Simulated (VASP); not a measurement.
# DyAl under changes of volume

One of the cells (23.470 Å³/atom); the others are scaled copies at fixed shape and fractional positions:

```xyz
2
Lattice="3.6073 0.0000 0.0000 0.0000 3.6073 0.0000 0.0000 0.0000 3.6073" Properties=species:S:1:pos:R:3 pbc="T T T"
Dy    1.8036    1.8036    1.8036
Al    0.0000    0.0000    0.0000
```

The cell comes from a database or a generator and needn't be the stable form of this composition.

```yaml
Program: VASP 6.6.1
Functional: PBE
Potentials_or_basis: VASP PAW PBE potentials, release 64 (Dy, Al)
Cutoff: 520 eV
k_mesh: 8 × 8 × 8
Occupations: fermi-dirac, width 0.05 eV
Spin: collinear spin, ferromagnetic start
Starting_moments: "[5.0, 0.0] μB"
```

```csv
volume (Å³/atom),energy over the lowest point (meV/atom),pressure (GPa),moment (μB per cell)
21.629,55.80,5.8,4.71
22.090,41.18,4.4,4.71
22.550,30.55,3.0,4.71
23.470,?,?,?
23.930,0.32,0.6,4.81
24.391,0.00,-0.3,4.80
```

Task: What does the run at 23.470 Å³/atom give?

Result: Energy over the lowest point 19.61 meV/atom; pressure 0.8 GPa; moment 4.72 μB per cell.

The energies don't lie on one smooth curve, so no fit is given. The run at 23.470 Å³/atom lies farthest off, from a change of basis, grid or state.

Energies are extrapolated to zero smearing.

Caveats: the magnetic or orbital state may not be the lowest; without U or exact exchange the f levels are misplaced, which can close gaps and shift moments and volumes.

Time and hardware: 6 timed runs behind this (PBE equation of state; inputs of 2 atoms) needed 2.8 to 3.7 min of wall time each (median 3.2 min), on one MPI rank of Intel Xeon Platinum 8488C (Sapphire Rapids). Launch command: `mpirun -np 1 vasp_std > vasp.out`. The hosts were shared, so the times are rough.
